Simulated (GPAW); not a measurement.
## SrGaSnH in GPAW: convergence with k mesh

SrGaSnH:

```
Sn Sr Ga H
1.0
     4.48290    0.00000    0.00000
    -2.24145    3.88231    0.00000
     0.00000    0.00000    5.19120
Sn Sr Ga H
1 1 1 1
Cartesian
  0.0000 2.5882 2.3469
  0.0000 0.0000 0.0000
  2.2415 1.2941 3.1178
  2.2415 1.2941 4.8621
```

- Program: GPAW 26.7.0
- Task: convergence study
- Functional: RPBE
- Potentials or basis: the program's PAW data sets (release 1.2.1) made for this functional
- Cutoff: 600 eV
- Basis: pw
- k mesh: 2 × 2 × 1
- Occupations: fermi-dirac, width 0.05 eV
- Spin: no spin polarisation

These are the settings of the first run; the series varies k mesh, with any setting tied to it.

Hardware: 1 thread of Arm Neoverse V1, with other jobs on the host.

**Question.** The values tried are 2 × 2 × 1, 2 × 2 × 2, 3 × 3 × 2, 4 × 4 × 3, 5 × 5 × 4, 6 × 6 × 5, 8 × 8 × 6, 9 × 9 × 7, loosest first. From which on does the energy stay within 1 meV/atom of the tightest run that finished?

**Answer.** From 8 × 8 × 6 on.

```tsv
k mesh	energy less the tightest run, at zero smearing (meV/atom)	pressure (GPa)	largest force (eV/Å)	gap on the mesh (eV)	SCF cycles	CPU time (s)	peak memory (GiB)
2 × 2 × 1	516.37	3.93	0.693	1.142	11	6.5	0.16
2 × 2 × 2	328.21	2.86	0.434	0.505	11	9.8	0.17
3 × 3 × 2	87.85	1.99	0.232	0.511	11	13	0.17
4 × 4 × 3	22.66	1.92	0.251	0.734	11	17	0.18
5 × 5 × 4	9.81	1.90	0.251	0.513	11	29	0.2
6 × 6 × 5	3.97	1.93	0.268	0.623	11	44	0.22
8 × 8 × 6	0.53	1.96	0.277	0.514	11	79	0.26
9 × 9 × 7	0.00	1.96	0.279	0.529	11	110	0.31
```

Against the tightest run, the pressure stays within 0.1 GPa from 3 × 3 × 2 on; the largest force stays within 0.005 eV/Å from 8 × 8 × 6 on. Not settled before the last step: the gap on the mesh (to 0.01 eV). Meshes of other sizes hit other points, so gaps and Fermi surfaces needn't settle smoothly. The tightest run that finished is the yardstick and may itself not be fully converged.

Caveat, for the tightest run too: spin-orbit coupling is left out, which moves the levels of the heavy elements; an odd mesh through Γ misses points on the zone boundary, where band edges often lie.
